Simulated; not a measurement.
**AlAs: checking dH/dP = V**

Theory: DFT r2SCAN, scalar-relativistic, plane waves, PAW. (500 eV cutoff, 9×9×4 k-mesh, Gaussian smearing of 0.02 eV, no spin polarisation)

Reference structure (relaxed):

```yaml
crystal:
  lattice:
    - [4.00455, 0.00000, 0.00000]
    - [-2.00228, 3.46804, 0.00000]
    - [0.00000, 0.00000, 6.59081]
  atoms:
    - { symbol: Al, position: [0.33333, 0.66667, 0.00089] }
    - { symbol: Al, position: [0.66667, 0.33333, 0.50089] }
    - { symbol: As, position: [0.33333, 0.66667, 0.37511] }
    - { symbol: As, position: [0.66667, 0.33333, 0.87511] }
```

Cell and atoms were relaxed at each target pressure within the start's symmetry (P6_3mc), at zero temperature; other phases can be more stable under pressure. H = E + PV with P the target; E is the free energy at the smearing used, whose derivative the pressure is, per atom and counted from zero pressure. The mesh named is that at zero pressure; some other pressures ran on another.

```csv
P (GPa),V (Å³/atom),E − E0 (meV),H − H0 (meV)
0,22.883,0.0,0.0
3,22.061,7.5,420.6
8,20.962,44.5,1091.2
15,19.774,128.7,1980.0
30,17.977,375.2,3741.3
60,15.758,979.9,6881.1
```

Thermodynamics gives dH/dP = V along a relaxed path. Integrate V over P by the trapezoid rule and compare with the computed enthalpies.

With 1 eV/Å³ = 160.22 GPa, each step adds the mean volume times ΔP / 160.22:
| P (GPa) | ∫V dP (meV) | H − H0 (meV) | difference (meV) |
| --- | --- | --- | --- |
| 3 | 420.8 | 420.6 | 0.2 |
| 8 | 1092.1 | 1091.2 | 0.9 |
| 15 | 1982.0 | 1980.0 | 2.1 |
| 30 | 3749.2 | 3741.3 | 7.9 |
| 60 | 6907.5 | 6881.1 | 26.4 |

V(P) curves upward, so the trapezoid rule runs high; integrating a smooth curve through the same points puts that excess at about 26.6 meV at 60 GPa, against the 26.4 meV found.

At 60 GPa, how much of the enthalpy change is stored energy and how much is the PV term?

E rises by 980 meV/atom and PV is 60 × 15.758 / 160.22 = 5901 meV/atom, so PV makes 86 % of ΔH. So between rival structures at high pressure a small difference in volume can outweigh the difference in energy: 1 % of this volume is worth 59.0 meV/atom at this pressure.

What bulk modulus do the lowest pressures give?

From the pressures that the runs reached, -3.00 GPa (23.903 Å³) and 3.00 GPa (22.061 Å³), B = −ΔP/Δln V = 6.00 / 0.0802 = 75 GPa, a mean over that range.

The gap is 2.078 eV at -3.00 GPa and 2.120 eV at 3.00 GPa. What pressure coefficient and volume deformation potential follow?

dE_g/dP = 7.0 meV/GPa, and a_V = dE_g/d ln V = −B dE_g/dP = -0.52 eV. A gap that closes or barely moves under pressure is usual where the conduction edge lies away from the zone centre, has d character, or where the bands broaden faster than they shift. If the edges move to other points of the zone within the range, this is a mean of two slopes. Gaps are generalised Kohn–Sham gaps over the whole zone.

This wurtzite form isn't the usual stable structure of the compound.

Cost: 7 runs of about 3.2 core-minutes in all, on Intel Xeon 6975P-C (Granite Rapids) (shared hosts).